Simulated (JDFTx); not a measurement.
# CaF2 (Fluorite) (Fm-3m) in JDFTx: notebook

One crystal, CaF2 (Fluorite), is run at these levels: LDA; tasks: density of states, band structure.

Program: JDFTx 1.7.0 (patched build). These are calculated values, not measurements. Logs are shortened: lines on timing, memory, paths and dates and some standing lists are left out, and cuts for length are marked. The log counts tension as positive stress, the text compression.

### 1 Starting point

The structure is cubic, space group Fm-3m (No. 225). The conventional cell has a = 5.462 Å, b = 5.462 Å, c = 5.462 Å, α = 90.00°, β = 90.00°, γ = 90.00°. Around Ca (site symmetry m-3m) lie 8 F at 2.37 Å. Around F (site symmetry -43m) lie 4 Ca at 2.37 Å.

### 2 Density of states, LDA

File CaF2.in:

```
lattice \
    0.0000000000     2.7310000000     2.7310000000 \
    2.7310000000     0.0000000000     2.7310000000 \
    2.7310000000     2.7310000000     0.0000000000
latt-scale 1.889726124626 1.889726124626 1.889726124626
coords-type Lattice
ion Ca     0.0000000000     0.0000000000     0.0000000000 1
ion F      0.7500000000     0.7500000000     0.7500000000 1
ion F      0.2500000000     0.2500000000     0.2500000000 1

ion-species pseudo/Ca.upf
ion-species pseudo/F.upf
elec-cutoff 42 336
elec-ex-corr lda-PW
kpoint-folding 8 8 8
elec-smearing Gauss 0.00018374661
elec-n-bands 18
electronic-SCF nIterations 100 energyDiffThreshold 1e-08
electronic-minimize nIterations 30 energyDiffThreshold 1e-7
converge-empty-states yes
forces-output-coords Cartesian
density-of-states Esigma 0.004 \
  Total \
  OrthoOrbital Ca 1 1s \
  OrthoOrbital Ca 1 2s \
  OrthoOrbital Ca 1 p \
  OrthoOrbital F 1 s \
  OrthoOrbital F 1 p \
  OrthoOrbital F 2 s \
  OrthoOrbital F 2 p

dump-name run.$VAR
dump End Ecomponents EigStats BandEigs Kpoints Forces Stress DOS
```

Potentials or basis: PseudoDojo-SR-LDA-0.4.1-standard with smoothed tails.

The run is started by

```console
jdftx -c 1 -i CaF2.in -o CaF2.out
```

Standard output:

```text
*************** JDFTx 1.7.0 (patched build) ***************

[... 9 lines left out ...]
---------- Initializing the Grid ----------
R =
[            0      5.16084      5.16084  ]
[      5.16084            0      5.16084  ]
[      5.16084      5.16084            0  ]
unit cell volume = 274.911
G =
[  -0.608736   0.608736   0.608736  ]
[   0.608736  -0.608736   0.608736  ]
[   0.608736   0.608736  -0.608736  ]
Minimum fftbox size, Smin = [  64  64  64  ]
Chosen fftbox size, S = [  64  64  64  ]

---------- Initializing tighter grid for wavefunction operations ----------
R =
[            0      5.16084      5.16084  ]
[      5.16084            0      5.16084  ]
[      5.16084      5.16084            0  ]
unit cell volume = 274.911
G =
[  -0.608736   0.608736   0.608736  ]
[   0.608736  -0.608736   0.608736  ]
[   0.608736   0.608736  -0.608736  ]
Minimum fftbox size, Smin = [  44  44  44  ]
Chosen fftbox size, S = [  48  48  48  ]

---------- Exchange Correlation functional ----------
Initalized Slater LDA exchange.
Initalized Perdew-Wang LDA correlation.

---------- Setting up pseudopotentials ----------
Width of ionic core gaussian charges (only for fluid interactions / plotting) set to 0

Reading pseudopotential file 'pseudo/Ca.upf':
  'Ca' pseudopotential, 'SLA  PW   NOGX NOGC' functional
  Generated using ONCVPSP code by D. R. Hamann
  10 valence electrons, 3 orbitals, 6 projectors, 1001 radial grid points, with lMax = 2
    3S    l: 0   occupation:  2.0   eigenvalue: -1.721060
    3P    l: 1   occupation:  6.0   eigenvalue: -1.028448
    4S    l: 0   occupation:  2.0   eigenvalue: -0.142010
  Core radius for overlap checks: 1.78 bohrs.

Reading pseudopotential file 'pseudo/F.upf':
  'F' pseudopotential, 'SLA  PW   NOGX NOGC' functional
  Generated using ONCVPSP code by D. R. Hamann
  7 valence electrons, 2 orbitals, 5 projectors, 824 radial grid points, with lMax = 2
    2S    l: 0   occupation:  2.0   eigenvalue: -1.089583
    2P    l: 1   occupation:  5.0   eigenvalue: -0.415093
  Core radius for overlap checks: 1.56 bohrs.

Initialized 2 species with 3 total atoms.

Folded 1 k-points by 8x8x8 to 512 k-points.

---------- Setting up k-points, bands, fillings ----------
Reduced to 29 k-points under symmetry.
Computing the number of bands and number of electrons
Calculating initial fillings.
nElectrons:  24.000000   nBands: 18   nStates: 29

----- Setting up reduced wavefunction bases (one per k-point) -----
average nbasis = 3575.908 , ideal nbasis = 3574.042

----- Initializing Supercell corresponding to k-point mesh -----
Lattice vector linear combinations in supercell:
[   8   0   0  ]
[   0   8   0  ]
[   0   0   8  ]
Supercell lattice vectors:
[  0  41.2867  41.2867  ]
[  41.2867  0  41.2867  ]
[  41.2867  41.2867  0  ]

---------- Setting up ewald sum ----------
Optimum gaussian width for ewald sums = 2.190799 bohr.
Real space sum over 1331 unit cells with max indices [  5  5  5  ]
Reciprocal space sum over 3375 terms with max indices [  7  7  7  ]

---------- Allocating electronic variables ----------
Initializing wave functions:  linear combination of atomic orbitals
Note: number of bands (18) exceeds available atomic orbitals (13)
Ca pseudo-atom occupations:   s ( 2 2 )  p ( 6 )
F pseudo-atom occupations:   s ( 2 )  p ( 5 )
	FillingsUpdate:  mu: +0.417287333  nElectrons: 24.000000
LCAOMinimize: Iter:   0  F: -85.0564805811497280  |grad|_K:       -nan  alpha:  1.000e+00
LCAOMinimize: |grad|_K=-nan. Stopping ...

-------- Electronic minimization -----------
Will mix electronic density at each iteration.
	FillingsUpdate:  mu: +0.417287333  nElectrons: 24.000000
	FillingsUpdate:  mu: +0.300000000  nElectrons: 24.000000
SCF: Cycle:  0   F: -84.615919581996309   dF: +4.406e-01   |Residual|: 8.226e-01   |deigs|: 1.487e-01
	FillingsUpdate:  mu: +0.100000000  nElectrons: 24.000000
SCF: Cycle:  1   F: -85.249071976986301   dF: -6.332e-01   |Residual|: 1.556e-01   |deigs|: 1.261e-01
	FillingsUpdate:  mu: +0.300000000  nElectrons: 24.000000
SCF: Cycle:  2   F: -85.262907315641186   dF: -1.384e-02   |Residual|: 4.445e-02   |deigs|: 2.143e-02
	FillingsUpdate:  mu: +0.300000000  nElectrons: 24.000000
SCF: Cycle:  3   F: -85.263245557901570   dF: -3.382e-04   |Residual|: 2.691e-02   |deigs|: 9.169e-03
	FillingsUpdate:  mu: +0.300000000  nElectrons: 24.000000
SCF: Cycle:  4   F: -85.263849948950138   dF: -6.044e-04   |Residual|: 6.307e-03   |deigs|: 6.163e-03
	FillingsUpdate:  mu: +0.300000000  nElectrons: 24.000000
SCF: Cycle:  5   F: -85.263886517769805   dF: -3.657e-05   |Residual|: 2.275e-03   |deigs|: 4.403e-03
	FillingsUpdate:  mu: +0.300000000  nElectrons: 24.000000
SCF: Cycle:  6   F: -85.263890703846144   dF: -4.186e-06   |Residual|: 1.371e-03   |deigs|: 2.246e-03
	FillingsUpdate:  mu: +0.300000000  nElectrons: 24.000000
SCF: Cycle:  7   F: -85.263892733136657   dF: -2.029e-06   |Residual|: 8.585e-05   |deigs|: 2.691e-03
	FillingsUpdate:  mu: +0.300000000  nElectrons: 24.000000
SCF: Cycle:  8   F: -85.263893086740026   dF: -3.536e-07   |Residual|: 5.005e-05   |deigs|: 1.328e-03
	FillingsUpdate:  mu: +0.300000000  nElectrons: 24.000000
SCF: Cycle:  9   F: -85.263893291686315   dF: -2.049e-07   |Residual|: 2.576e-05   |deigs|: 2.504e-03
	FillingsUpdate:  mu: +0.300000000  nElectrons: 24.000000
SCF: Cycle: 10   F: -85.263893342132661   dF: -5.045e-08   |Residual|: 3.338e-05   |deigs|: 1.998e-03
	FillingsUpdate:  mu: +0.300000000  nElectrons: 24.000000
SCF: Cycle: 11   F: -85.263893358143008   dF: -1.601e-08   |Residual|: 5.922e-06   |deigs|: 1.582e-03
	FillingsUpdate:  mu: +0.300000000  nElectrons: 24.000000
SCF: Cycle: 12   F: -85.263893362071499   dF: -3.928e-09   |Residual|: 4.954e-06   |deigs|: 1.335e-03
	FillingsUpdate:  mu: +0.300000000  nElectrons: 24.000000
SCF: Cycle: 13   F: -85.263893363465826   dF: -1.394e-09   |Residual|: 8.171e-06   |deigs|: 1.169e-03
SCF: Converged (|Delta E|<1.000000e-08 for 2 iters).

Setting wave functions to eigenvectors of Hamiltonian
Converging empty states (this may take a while):
EmptyStates: None of the convergence criteria satisfied.
|deigs|: 1.882e-03

# Stress tensor in Cartesian coordinates [Eh/a0^3]:
[   0.00022751            0            0  ]
[            0   0.00022751            0  ]
[            0            0   0.00022751  ]

# Ionic positions in lattice coordinates:
ion Ca   0.000000000000000   0.000000000000000   0.000000000000000 1
ion F   0.750000000000000   0.750000000000000   0.750000000000000 1
ion F   0.250000000000000   0.250000000000000   0.250000000000000 1

# Forces in Cartesian coordinates:
force Ca  -0.000000000000000  -0.000000000000000   0.000000000000000 1
force F   0.000000000000000  -0.000000000000000   0.000000000000000 1
force F   0.000000000000000  -0.000000000000000   0.000000000000000 1

# Energy components:
   Eewald =      -60.0259886791596600
       EH =       22.2163667675188705
     Eloc =      -75.4419332139849388
      Enl =       -2.2722265556425185
      Exc =      -18.1524151572207941
 Exc_core =        2.8365462136772179
       KE =       45.5757572613459772
-------------------------------------
     Etot =      -85.2638933634658258

IonicMinimize: Iter:   0  F: -85.263893363465826  |grad|_K:       -nan
IonicMinimize: None of the convergence criteria satisfied after 0 iterations.

#--- Lowdin population analysis ---
# oxidation-state Ca +1.715
# oxidation-state F -0.751 -0.751

Dumping 'run.eigStats' ...
	eMin: -1.195809 at state 0 ( [ +0.000000 +0.000000 +0.000000 ] spin 0 )
	HOMO: +0.109038 at state 20 ( [ +0.000000 +0.500000 +0.500000 ] spin 0 )
	mu  : +0.300000
	LUMO: +0.364358 at state 0 ( [ +0.000000 +0.000000 +0.000000 ] spin 0 )
	eMax: +0.631038 at state 28 ( [ +0.250000 +0.500000 -0.250000 ] spin 0 )
	HOMO-LUMO gap: +0.255320
	Optical gap  : +0.264827 at state 0 ( [ +0.000000 +0.000000 +0.000000 ] spin 0 )

WARNING: weighted densities of states are not symmetrized: those that the symmetries change (such as of
a px orbital, of one of several like atoms, of a slice or a sphere) need 'symmetries none'.
WARNING: the last solve of the electrons (or of bands or displaced states from it) ended unconverged.
Done!
[note: mu as printed may lie anywhere between the filled and the empty levels]
```

Wall time 94 s (1 thread of AMD EPYC 7R43 (Zen 3), shared host); peak memory 0.15 GiB.

What came out:

| Item | Value |
| --- | --- |
| Free energy | -2320.1487 eV |
| Pressure | -6.7 GPa |
| Band gap on the k mesh | 6.95 eV, indirect (least direct gap 7.21 eV) |
| Loewdin charges | Ca +1.72; F -0.75 e |

States per cell in windows of 0.5 eV (zero at the valence-band top; states under -8 eV left out):
```tsv
from (eV)	total	F p	Ca p	F s	Ca s
-8.0	0.00	0.00	0.00	0.00	0.00
-7.5	0.00	0.00	0.00	0.00	0.00
-7.0	0.00	0.00	0.00	0.00	0.00
-6.5	0.00	0.00	0.00	0.00	0.00
-6.0	0.00	0.00	0.00	0.00	0.00
-5.5	0.00	0.00	0.00	0.00	0.00
-5.0	0.00	0.00	0.00	0.00	0.00
-4.5	0.00	0.00	0.00	0.00	0.00
-4.0	0.00	0.00	0.00	0.00	0.00
-3.5	0.00	0.00	0.00	0.00	0.00
-3.0	0.17	0.15	0.00	0.00	0.00
-2.5	1.54	1.44	0.01	0.00	0.00
-2.0	3.26	3.10	0.02	0.01	0.00
-1.5	1.72	1.65	0.01	0.00	0.00
-1.0	2.59	2.52	0.01	0.00	0.00
-0.5	2.68	2.64	0.01	0.00	0.00
0.0	0.04	0.04	0.00	0.00	0.00
0.5	0.00	0.00	0.00	0.00	0.00
1.0	0.00	0.00	0.00	0.00	0.00
1.5	0.00	0.00	0.00	0.00	0.00
2.0	0.00	0.00	0.00	0.00	0.00
2.5	0.00	0.00	0.00	0.00	0.00
3.0	0.00	0.00	0.00	0.00	0.00
3.5	0.00	0.00	0.00	0.00	0.00
4.0	0.00	0.00	0.00	0.00	0.00
4.5	0.00	0.00	0.00	0.00	0.00
5.0	0.00	0.00	0.00	0.00	0.00
5.5	0.00	0.00	0.00	0.00	0.00
6.0	0.00	0.00	0.00	0.00	0.00
6.5	0.00	0.00	0.00	0.00	0.00
7.0	0.03	0.00	0.00	0.01	0.00
7.5	0.14	0.01	0.00	0.01	0.00
```

Caveat: the empty levels aren't tightly converged. A k mesh can miss the band edges.

### 3 Band structure, LDA

File bands.in:

```
lattice \
    0.0000000000     2.7310000000     2.7310000000 \
    2.7310000000     0.0000000000     2.7310000000 \
    2.7310000000     2.7310000000     0.0000000000
latt-scale 1.889726124626 1.889726124626 1.889726124626
coords-type Lattice
ion Ca     0.0000000000     0.0000000000     0.0000000000 1
ion F      0.7500000000     0.7500000000     0.7500000000 1
ion F      0.2500000000     0.2500000000     0.2500000000 1

ion-species pseudo/Ca.upf
ion-species pseudo/F.upf
elec-cutoff 42 336
elec-ex-corr lda-PW
elec-smearing Fermi 0.0018374661
elec-n-bands 18
electronic-minimize nIterations 30 energyDiffThreshold 1e-06
davidson-band-ratio 1.3
forces-output-coords Cartesian
include path.kpoints
symmetries none
fix-electron-density run.$VAR

dump-name bands.$VAR
dump End Ecomponents EigStats BandEigs Kpoints Forces
```

File path.kpoints:

```
kpoint +0.0000000000 +0.0000000000 +0.0000000000 0.020000000000
kpoint +0.0714285714 +0.0000000000 +0.0714285714 0.020000000000
kpoint +0.1428571429 +0.0000000000 +0.1428571429 0.020000000000
kpoint +0.2142857143 +0.0000000000 +0.2142857143 0.020000000000
kpoint +0.2857142857 +0.0000000000 +0.2857142857 0.020000000000
kpoint +0.3571428571 +0.0000000000 +0.3571428571 0.020000000000
kpoint +0.4285714286 +0.0000000000 +0.4285714286 0.020000000000
kpoint +0.5000000000 +0.0000000000 +0.5000000000 0.020000000000
kpoint +0.5000000000 +0.0833333333 +0.5833333333 0.020000000000
kpoint +0.5000000000 +0.1666666667 +0.6666666667 0.020000000000
kpoint +0.5000000000 +0.2500000000 +0.7500000000 0.020000000000
kpoint +0.4375000000 +0.3125000000 +0.7500000000 0.020000000000
kpoint +0.3750000000 +0.3750000000 +0.7500000000 0.020000000000
kpoint +0.3281250000 +0.3281250000 +0.6562500000 0.020000000000
kpoint +0.2812500000 +0.2812500000 +0.5625000000 0.020000000000
kpoint +0.2343750000 +0.2343750000 +0.4687500000 0.020000000000
kpoint +0.1875000000 +0.1875000000 +0.3750000000 0.020000000000
kpoint +0.1406250000 +0.1406250000 +0.2812500000 0.020000000000
kpoint +0.0937500000 +0.0937500000 +0.1875000000 0.020000000000
kpoint +0.0468750000 +0.0468750000 +0.0937500000 0.020000000000
kpoint +0.0000000000 +0.0000000000 +0.0000000000 0.020000000000
kpoint +0.0833333333 +0.0833333333 +0.0833333333 0.020000000000
kpoint +0.1666666667 +0.1666666667 +0.1666666667 0.020000000000
kpoint +0.2500000000 +0.2500000000 +0.2500000000 0.020000000000
kpoint +0.3333333333 +0.3333333333 +0.3333333333 0.020000000000
kpoint +0.4166666667 +0.4166666667 +0.4166666667 0.020000000000
kpoint +0.5000000000 +0.5000000000 +0.5000000000 0.020000000000
kpoint +0.5250000000 +0.4500000000 +0.5250000000 0.020000000000
kpoint +0.5500000000 +0.4000000000 +0.5500000000 0.020000000000
kpoint +0.5750000000 +0.3500000000 +0.5750000000 0.020000000000
kpoint +0.6000000000 +0.3000000000 +0.6000000000 0.020000000000
kpoint +0.6250000000 +0.2500000000 +0.6250000000 0.020000000000
kpoint +0.5625000000 +0.2500000000 +0.6875000000 0.020000000000
kpoint +0.5000000000 +0.2500000000 +0.7500000000 0.020000000000
kpoint +0.5000000000 +0.2916666667 +0.7083333333 0.020000000000
kpoint +0.5000000000 +0.3333333333 +0.6666666667 0.020000000000
kpoint +0.5000000000 +0.3750000000 +0.6250000000 0.020000000000
kpoint +0.5000000000 +0.4166666667 +0.5833333333 0.020000000000
kpoint +0.5000000000 +0.4583333333 +0.5416666667 0.020000000000
kpoint +0.5000000000 +0.5000000000 +0.5000000000 0.020000000000
kpoint +0.4791666667 +0.4791666667 +0.5416666667 0.020000000000
kpoint +0.4583333333 +0.4583333333 +0.5833333333 0.020000000000
kpoint +0.4375000000 +0.4375000000 +0.6250000000 0.020000000000
kpoint +0.4166666667 +0.4166666667 +0.6666666667 0.020000000000
kpoint +0.3958333333 +0.3958333333 +0.7083333333 0.020000000000
kpoint +0.3750000000 +0.3750000000 +0.7500000000 0.020000000000
kpoint +0.6250000000 +0.2500000000 +0.6250000000 0.020000000000
kpoint +0.5833333333 +0.1666666667 +0.5833333333 0.020000000000
kpoint +0.5416666667 +0.0833333333 +0.5416666667 0.020000000000
kpoint +0.5000000000 +0.0000000000 +0.5000000000 0.020000000000
```

Potentials or basis: PseudoDojo-SR-LDA-0.4.1-standard with smoothed tails.

The run is started by

```console
jdftx -c 1 -i bands.in -o bands.out
```

Wall time 55 s (1 thread of AMD EPYC 7R43 (Zen 3), shared host); peak memory 0.11 GiB.

It converged, with:

* Band gap along the path: 6.95 eV, indirect (least direct gap 7.21 eV)

Levels at the corners of the path, in eV from the valence-band top:
```tsv
point	band 10	band 11	band 12	band 13	band 14	band 15
Γ	-0.26	-0.26	-0.26	6.95	9.07	9.07
X	-0.37	-0.37	0.00	7.90	9.46	10.04
W	-1.06	-0.29	-0.09	8.23	9.67	9.87
K	-0.66	-0.45	-0.10	8.16	9.64	9.74
Γ	-0.26	-0.26	-0.26	6.95	9.07	9.07
L	-1.27	-0.85	-0.85	9.28	9.28	9.68
U	-0.66	-0.45	-0.10	8.16	9.64	9.74
W	-1.06	-0.29	-0.09	8.23	9.67	9.87
L	-1.27	-0.85	-0.85	9.28	9.28	9.68
K	-0.66	-0.45	-0.10	8.16	9.64	9.74
U	-0.66	-0.45	-0.10	8.16	9.64	9.74
X	-0.37	-0.37	0.00	7.90	9.45	10.04
```

### 4 For comparison

An earlier run on the cell as given: functional PBEsol; potentials or basis PseudoDojo-SR-PBEsol-0.4.1-standard with smoothed tails; cutoff 1143 eV; density cutoff 9143 eV; k mesh 8 × 8 × 8; occupations fermi-dirac, width 0.05 eV; no spin polarisation.

- Pressure: -2.1 GPa
- Band gap on the k mesh: 7.14 eV, indirect (least direct gap 7.40 eV)
- Loewdin charges: Ca +1.72; F -0.76 e

### 5 Summary

| task | level | potentials or basis | smearing | DOS broadening | max SCF steps | SCF threshold on the energy | solver of the electrons | further solve for the empty bands | gap on the mesh (eV) | pressure (GPa) |
| --- | --- | --- | --- | --- | --- | --- | --- | --- | --- | --- |
| density of states | LDA | PseudoDojo-SR-LDA-0.4.1-standard with smoothed tails | gaussian 0.01 eV | 0.004 Ha | 100 | 1e-08 Ha | scf | yes | 6.95 | -6.7 |
| band structure | LDA | PseudoDojo-SR-LDA-0.4.1-standard with smoothed tails | fermi-dirac 0.05 eV | - | 30 | 1e-06 Ha | minimize | no | - | - |
| single point | PBEsol | PseudoDojo-SR-PBEsol-0.4.1-standard with smoothed tails | fermi-dirac 0.05 eV | - | 100 | 1e-09 Ha | scf | yes | 7.14 | -2.1 |

Alike in all rows: no spin polarisation; cell as given; k mesh 8 × 8 × 8; cutoff (eV) 1143.

Caveats: the empty levels aren't tightly converged (some runs).

Total energies depend on the potentials used, so only differences within one code and one set of settings carry meaning.
